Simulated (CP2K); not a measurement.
Runs of CP2K 2026.2 on AlIr. The structure is cubic, space group Pm-3m (No. 221). The conventional cell has a = 2.995 Å, b = 2.995 Å, c = 2.995 Å, α = 90.00°, β = 90.00°, γ = 90.00°. Around Ir (site symmetry m-3m) lie 8 Al at 2.59 Å. Al (site symmetry m-3m) is surrounded by 8 Ir at 2.59 Å. The cell comes from a database or a generator and needn't be the stable form of this composition.

```tsv
level	gap on the mesh (eV)	pressure (GPa)
LDA	none	(a)
PBEsol	none	0.3
BLYP	none	(b)
HLE17	none	-17.3
AM05	none	-0.6
revPBE	none	5.6
```

Alike in all rows: task band structure; potentials or basis POTENTIAL_UZH Ir GTH-PBE-q17, Al GTH-PBE-q3; TZVP-MOLOPT-PBE-GTH basis; no spin polarisation; cell as given; k mesh 9 × 9 × 9; smearing fermi-dirac 0.05 eV.

**Question.** Estimate the missing entries.

**Answer.** (a) -1.6; (b) 11.1.

Caveats: the potentials were made for another functional, which shifts forces and pressure; spin-orbit coupling is left out, which moves the levels of the heavy elements; the basis of atomic orbitals isn't converged, which shifts pressures, moduli and gaps; the potentials were made for a functional far from this one (some runs).

A k mesh can miss the band edges, and the runs leave out spin-orbit coupling on Ir.

A gap of «none» marks a metal or a gap under the smearing width.

Runs at the PBE level aren't shown here.

Wall-clock times with 2 atoms in the input: LDA band structure, 55 s; PBEsol band structure, 60 s; revPBE band structure, 61 s; AM05 band structure, 61 s; BLYP band structure, 69 s; HLE17 band structure, 2.6 min. They ran on one thread of Arm Neoverse V1. The times give a sense of scale, and aren't a controlled comparison. The hosts were shared, so the times are rough.
